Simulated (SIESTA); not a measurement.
ZrN, 2 atoms in the cell. The typed cell holds 2 atoms: a = 3.253 Å, b = 3.253 Å, c = 3.253 Å, α = 60.00°, β = 60.00°, γ = 60.00°.  The cell isn't the ideal one: atoms moved at random, drawn with an rms of 0.02 Å.

```yaml
Program: SIESTA 5.4.2
Task: density of states
Functional: optB88-vdW
Potentials_or_basis: PseudoDojo 0.4 standard (PBE files, fully relativistic)
Basis: TZ (energy shift 0.002 Ry)
Grid_cutoff: 800 Ry
Energy_shift: 0.002 Ry
k_mesh: 8 × 8 × 8
Occupations: fermi-dirac, width 0.05 eV
Spin: non-collinear spin, ferromagnetic start, spin-orbit coupling
Starting_moments: "[[0.5, 0.0, 0.0], [0.0, 0.0, 0.0]] μB"
broadening_eV: 0.2 eV
window_from_eV: -15 eV
window_to_eV: 5 eV
energy_points: 301
k_mesh_for_the_DOS: 12 × 12 × 12
```

Potentials or basis: PseudoDojo 0.4 standard (PBE files, fully relativistic), TZ (energy shift 0.002 Ry).

The run is started by

```sh
$ siesta < ZrN.fdf > ZrN.out 2>&1
```

Hardware: 1 thread of Arm Neoverse V2, with other jobs on the host.

Task: Estimate the wall time of this run.

Result: Wall time 4.2 min on 1 thread of Arm Neoverse V2, with other jobs on the host, peak memory 0.45 GiB. Counts: scf iterations 16, k points 512, bands 68.
